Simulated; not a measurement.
The system is ScF3.

```xyz
4
Lattice="4.0125 0.0000 0.0000 0.0000 4.0125 0.0000 0.0000 0.0000 4.0125" Properties=species:S:1:pos:R:3 pbc="T T T"
Sc    0.0000    0.0000    0.0000
F     0.0000    0.0000    2.0062
F     0.0000    2.0062    0.0000
F     2.0062    0.0000    0.0000
```

Program: an electronic-structure code. Alike in all runs: potentials or basis built-in PAW; no spin polarisation; cell as given; k mesh 7 × 7 × 7.

Order these runs on this cell by their pressure, lowest first.
A. level r2SCAN; cutoff (eV) 500; smearing fermi-dirac 0.05 eV; points for each segment of the path 14
B. level RPBE; cutoff (eV) 420; smearing fermi-dirac 0.05 eV; points for each segment of the path 14
C. level PBE; cutoff (eV) 420; smearing gaussian 0.014 eV

A (1.4 GPa), C (3.7 GPa), B (6.6 GPa).

Caveats: the PAW data sets come from PBE, with cores solved anew for the run's functional, which leaves a small shift of forces and pressure (some runs).

Wall time of the runs with 4 atoms in the input: PBE single point, 1.1 s; RPBE band structure, 4.1 s; r2SCAN band structure, 5.2 s. They ran on 2 threads of Intel Xeon at 2.7 GHz. Each time covers all that its run computed. The hosts were shared with other jobs. The program was a development build.
